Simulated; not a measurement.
# Sensitivity of the gradients in NaCaAlPHO5F2 to the input

Cell: a computed structure from the Materials Project (it need not be an observed phase).

```cif
data_NaCaAlPHO5F2
_symmetry_space_group_name_H-M 'P2_1/m'
_symmetry_Int_Tables_number 11
_cell_length_a 5.5940
_cell_length_b 7.2995
_cell_length_c 6.9570
_cell_angle_alpha 90.000
_cell_angle_beta 108.580
_cell_angle_gamma 90.000
loop_
_atom_site_label
_atom_site_type_symbol
_atom_site_symmetry_multiplicity
_atom_site_Wyckoff_symbol
_atom_site_fract_x
_atom_site_fract_y
_atom_site_fract_z
Na Na 2 e 0.9711 0.2500 0.4582
Ca Ca 2 a 0.0000 0.5000 0.0000
Al Al 2 d 0.5000 0.5000 0.5000
H H 2 e 0.4792 0.2500 0.2705
P P 2 e 0.4640 0.2500 0.8656
O11 O 4 f 0.4170 0.4234 0.7292
O15 O 2 e 0.7393 0.2500 0.0129
O17 O 2 e 0.2714 0.2500 0.9850
O19 O 2 e 0.5282 0.2500 0.4197
F F 4 f 0.8438 0.4995 0.6506
```

One atom of each set is listed.

Reference run. Level of theory: DFT, PBE, plane waves and PAW, scalar-relativistic, 420 eV cutoff, Γ-centred 4×3×4 k-points, Fermi–Dirac smearing 0.02 eV.

Task: The input is changed as follows: `kpoints.mp_grid.grid`: [4, 3, 4] → [5, 4, 5]. What happens to V_zz (10²¹ V/m²) and η?

Result: 

```csv
site,V_zz reference,η reference,V_zz changed,η changed
Na,1.10,0.20,1.10,0.20
Ca,-1.72,0.26,-1.72,0.26
Al,1.33,0.30,1.33,0.30
H,3.49,0.08,3.49,0.08
P,1.10,0.21,1.10,0.21
O11,9.88,0.13,9.88,0.13
O15,8.88,0.04,8.88,0.04
O17,8.91,0.00,8.91,0.00
O19,10.19,0.92,10.19,0.92
F,5.56,0.07,5.56,0.07
```

All printed values agree. SCF iterations: 8 and 8.

Of two timed runs behind this (inputs of 24 atoms), the shorter took 54 s of wall time and the longer 93 s, on one thread of Arm Neoverse V2. Launch command: `dft run input.yaml --threads 1 --pin off --max-ram 2560MiB --backend cpu --events-out ev --progress --plain --runs-dir out`. The hosts were shared, and the program was a development build.
